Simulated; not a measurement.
# Structures of P2W: which is lowest?

Plane-wave DFT with scalar-relativistic PAW potentials, cutoff 500 eV, Γ-centred meshes chosen by cell and gap, Gaussian smearing with energies taken to zero width. Every cell was relaxed (cell and atoms) in a run of its own, within the symmetry of its start. Functional: r2SCAN.

Relaxed structures (starts from databases or built by putting these elements on another compound's sites):
A. Cmc2_1, 6 atoms in the computed cell, a = 3.183 Å, b = 11.170 Å, c = 4.991 Å; sites (symmetry × multiplicity) P m.. × 4 + m.. × 4, W m.. × 4; start: database
B. R3m, 3 atoms in the computed cell, a = 3.116 Å, c = 17.204 Å; sites (symmetry × multiplicity) W 3m × 3, P 3m × 3 + 3m × 3; start: built
C. I4/mmm, 3 atoms in the computed cell, a = 3.234 Å, c = 7.824 Å; sites (symmetry × multiplicity) P 4mm × 4, W 4/mmm × 2; start: built

**Question.** Rank them by energy. Could pressure change the order?

**Answer.**
```csv
structure,group,E − E(lowest) (meV/atom),V (Å³/atom),gap on mesh (eV)
A,Cmc2_1,0.0,14.79,0.00
C,I4/mmm,493,13.64,0.00
B,R3m,506,16.07,0.00
```

A is lowest, 493 meV/atom under C. C is denser by 1.14 Å³/atom, so pressure favours it: ΔE/ΔV, with ΔE in eV and 1 eV/Å³ = 160.2 GPa, gives about 69 GPa for equal enthalpy if both cells were rigid; at such pressures compression changes ΔV much, so this is a scale only. Other structures may lie lower than all of these, and vibrations aren't counted.

Spin-orbit coupling is left out, which matters for the bands of heavy elements.

Time and hardware: 3 timed runs behind this (r2SCAN cell relaxation; inputs of 3 to 6 atoms) took 2.3 to 9.8 min of wall time each, on one thread of various AMD EPYC, Arm Neoverse and Intel Xeon processors. Launch command: `dft run input.yaml --threads 1 --pin off --max-ram 2560MiB --backend cpu --events-out ev --progress --plain --runs-dir out`. The hosts were shared, so the times are rough. The program was a development build.
